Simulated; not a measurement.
How CsI answers to pressure

Space group Pm-3m (No. 221). a = 4.665 Å, b = 4.665 Å, c = 4.665 Å, α = 90.00°, β = 90.00°, γ = 90.00°
```
atom  site  symmetry       x       y       z
  Cs    1a      m-3m  0.0000  0.0000  0.0000
   I    1b      m-3m  0.5000  0.5000  0.5000
```

The runs use the primitive cell with vectors (4.665, 0.000, 0.000), (0.000, 4.665, 0.000), (0.000, 0.000, 4.665) Å, to which the k mesh refers.

Structure from Materials Project entry mp-1056920 (possibly hypothetical), not relaxed further.

No spin–orbit coupling, which matters for the heavy atoms here.

Method: DFT, r2SCAN, all-electron LAPW, scalar-relativistic.

The runs use a Γ-centred 7×7×7 k mesh, Fermi–Dirac smearing of 0.02 eV, basis error target 1 meV/atom, no spin polarisation.

The cell is scaled evenly with fractional coordinates held. Semilocal gaps are too small, but their slopes carry over better.

```
V/V(cell)  P (GPa)  gap on the k mesh (eV)
   0.9500     0.21                   4.592
   0.9750    -0.12                   4.496
   1.0000    -0.39                   4.408
   1.0250    -0.62                   4.325
```

Problem. From the rows at 0.9750 and 1.0250, what is the bulk modulus at the cell's volume?

Solution. B = −ΔP/Δln V = −[(-0.62) − (-0.12)]/0.05001 = 10.0 GPa. This is the modulus at -0.39 GPa, not at zero pressure.

Problem. What are the gap's volume deformation potential and pressure coefficient?

Solution. dEg/dln V = (4.325 − 4.496)/0.05001 = -3.42 eV, and dEg/dP = −(dEg/dln V)/B = 342 meV/GPa: pressure widens the gap.

Problem. Predict the row at V/V(cell) = 1.0500. How far is a linear estimate of P off?

Solution. P = -0.82 GPa, gap 4.249 eV. The linear estimate P(cell) − B ln(V/V(cell)) = -0.88 GPa misses by 0.06 GPa, since the modulus falls on expansion.

Time and hardware: 4 timed runs behind this (inputs of 2 atoms) took 6.2 to 13 s of wall time each, on one thread (processor not recorded). The program was a development build.
